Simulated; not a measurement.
TlCl, 2 atoms in the cell. It takes space group Fm-3m (No. 225, cubic). Conventional cell: a = 6.439 Å, b = 6.439 Å, c = 6.439 Å, α = 90.00°, β = 90.00°, γ = 90.00°. Around Tl (site symmetry m-3m) lie 6 Cl at 3.22 Å. Around Cl (site symmetry m-3m) lie 6 Tl at 3.22 Å. The cell comes from a database or a generator and needn't be the stable form of this composition.

```yaml
Program: an electronic-structure code
Task: single point
Functional: HSE06 form with a typed share of exact exchange
Potentials_or_basis: built-in PAW
Cutoff: "420 eV (not typed: the program's choice for these potentials)"
k_mesh: 4 × 4 × 4
Occupations: fermi-dirac, width 0.05 eV
Spin: no spin polarisation
Screening_1/Å: 0.2
Share_of_exact_exchange: 0.1
```

Potentials or basis: built-in PAW.

Run with:

```sh
$ dft run input.yaml --threads 2 --pin off --max-ram 5632MiB --backend cpu --events-out ev --progress --plain --runs-dir out
```

Hardware: 2 threads of Intel(R) Xeon(R) Platinum 8259CL CPU @ 2.50GHz (Skylake/Cascade Lake), on a shared host.

Problem. How long does it take, and how much memory?

Solution. Run time: 12 s on 2 threads of Intel(R) Xeon(R) Platinum 8259CL CPU @ 2.50GHz (Skylake/Cascade Lake), with other jobs on the host, peak memory 0.78 GiB. Counts: scf iterations 10, plane waves 1291, k points 8, bands 14.
